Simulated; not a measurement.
**How far is PAW off for HgSe?**

```
CELL_PARAMETERS angstrom
0.00000 2.90461 2.90461
2.90461 0.00000 2.90461
2.90461 2.90461 0.00000
ATOMIC_POSITIONS crystal
Hg 0.00000 0.00000 0.00000
Se 0.50000 0.50000 0.50000
```

Atoms are numbered in the order listed.

Structure from Materials Project entry mp-957 (possibly hypothetical), not relaxed further.

No spin–orbit coupling, which matters for the heavy atoms here.

Methods: DFT, PBEsol, PAW with the program's default frozen-core files, scalar-relativistic; DFT, PBEsol, all-electron PAW with datasets made for the crystal, scalar-relativistic; DFT, PBEsol, all-electron LAPW, scalar-relativistic.

For PAW: a Γ-centred 10×10×10 k mesh, Fermi–Dirac smearing of 0.03 eV, cutoff 420 eV, no spin polarisation; the PAW files were made with PBE, and the program remakes their frozen cores for this functional. The crystal-made all-electron datasets (AE datasets) take a cutoff of 260 eV at this cell. LAPW targets a basis error of 0.25 meV/atom. The runs share mesh, smearing and spin set-up. Plane-wave (PAW) pressures include the program's estimate of the Pulay term.

Stress and pressure are positive in compression.

Levels count from the Fermi level.

```tsv
quantity	PAW	AE datasets	LAPW
pressure (GPa)	-4.45	-4.46	-4.46
highest filled level at X (eV)	-2.116	-2.116	-2.116
lowest empty level at X (eV)	6.092	6.091	6.091
highest filled level at U (eV)	-1.393	-1.393	-1.393
lowest empty level at U (eV)	0.488	0.488	0.488
highest filled level at W (eV)	-3.148	-3.148	-3.148
lowest empty level at W (eV)	1.992	1.992	1.992
```

PAW's pressure differs from the LAPW value by about 0.01 GPa or less. Datasets made for the crystal and LAPW share parts of one code, so their agreement isn't an independent check.

Timing: 3 timed runs behind this (inputs of 2 atoms) took 18 to 55 s of wall time each, on one thread (processor not recorded). The program was a development build.
